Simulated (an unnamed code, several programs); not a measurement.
SiGe (P6_3mc) from a database of computed structures, relaxed with r2SCAN in the unnamed code (plane waves, PAW): space group P6_3mc (No. 186), hexagonal; conventional cell a = 3.905 Å, c = 6.451 Å, 21.30 Å³ an atom. Around Si lie 4 Ge at 2.40–2.41 Å; around Ge lie 4 Si at 2.40–2.41 Å. The cell was then scaled with its shape and fractional coordinates held, which makes it stiffer than a relaxed compression. No spin polarisation and no zero-point or thermal motion.

```tsv
V (Å³/atom)	E (meV/atom)
20.023	22.76
20.662	5.40
21.301	0.00
22.579	18.10
```

(1) Pass a cubic E = c₀ + c₁u + c₂u² + c₃u³, with u = V − 21.141 Å³, through these points.

(2) Where is the minimum, and what bulk modulus follows?

(3) Predict the energy and the pressure at the withheld volume, 21.940 Å³.

Results:

(1) c₀ = 0.33, c₁ = -4.091, c₂ = 13.044, c₃ = -1.1147 (meV and Å³).

(2) dE/du = 0 at u = +0.160, so V₀ = 21.30 Å³. B = V₀ d²E/dV² = 21.30 × (2c₂ + 6c₃u) = 21.30 × 25.016 = 533 meV/Å³, and 1 meV/Å³ is 0.16022 GPa: 85 GPa. A third-order Birch-Murnaghan fit to all five points gives 21.30 Å³ and 85 GPa.

(3) With u = +0.799: E ≈ 4.82 meV and P = −dE/dV ≈ -2.34 GPa. The run gives 4.75 meV and, from its stress, -2.33 GPa.

Run times: 5 of the runs behind this (r2SCAN single point; inputs of 4 atoms) took 4.9 to 5.6 s of wall time each (median 4.9 s), on 2 threads of Arm Neoverse V1. Launch command: `dft run input.yaml --threads 2 --pin off --max-ram 2764MiB --backend cpu --events-out ev --progress --plain --runs-dir out`. The hosts were shared, and the unnamed code was a development build.
